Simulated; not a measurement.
The system is MnPt3.

```
Pt Mn
1.0
     3.90000    0.00000    0.00000
     0.00000    3.90000    0.00000
     0.00000    0.00000    3.90000
Pt Mn
3 1
Direct
  0.50000 0.50000 0.00000
  0.50000 0.00000 0.50000
  0.00000 0.50000 0.50000
  0.00000 0.00000 0.00000
```

Base run:

```yaml
Program: an electronic-structure code
Functional: PBEsol
Potentials_or_basis: built-in PAW
Cutoff: 420 eV
Density_cutoff: 1680 eV
k_mesh: 7 × 7 × 7
Occupations: fermi-dirac, width 0.05 eV
Spin: collinear spin, ferromagnetic start
Starting_moments: "[0.0, 0.0, 0.0, 4.0] μB"
```

Its results: band gap on the k mesh none (metal or under the smearing width); pressure -4.9 GPa; net moment 4.21 μB per cell; site moments Pt +0.15; Mn +3.74 μB.

Task: The run is repeated on the same cell with these changes: k mesh from 7 × 7 × 7 to 4 × 4 × 4. What comes out?

Result: Band gap on the k mesh none (metal or under the smearing width); pressure -5.7 GPa; net moment 4.36 μB per cell; site moments Pt +0.21; Mn +3.70 μB.

Caveats: some runs use coarse meshes; the PAW data sets come from PBE, with cores solved anew for the run's functional, which leaves a small shift of forces and pressure.

Not every run made on this cell is shown here.

Timing: of two timed runs behind this (inputs of 4 atoms), the shorter needed 5.5 s of wall time and the longer 10 s, on 1 to 2 threads of Intel Xeon at 2.3 GHz or Intel Xeon at 2.5 GHz (Skylake/Cascade Lake). Of these: PBEsol single point, 5.5 s on one thread. The hosts were shared, so the times are rough. The program was a development build.
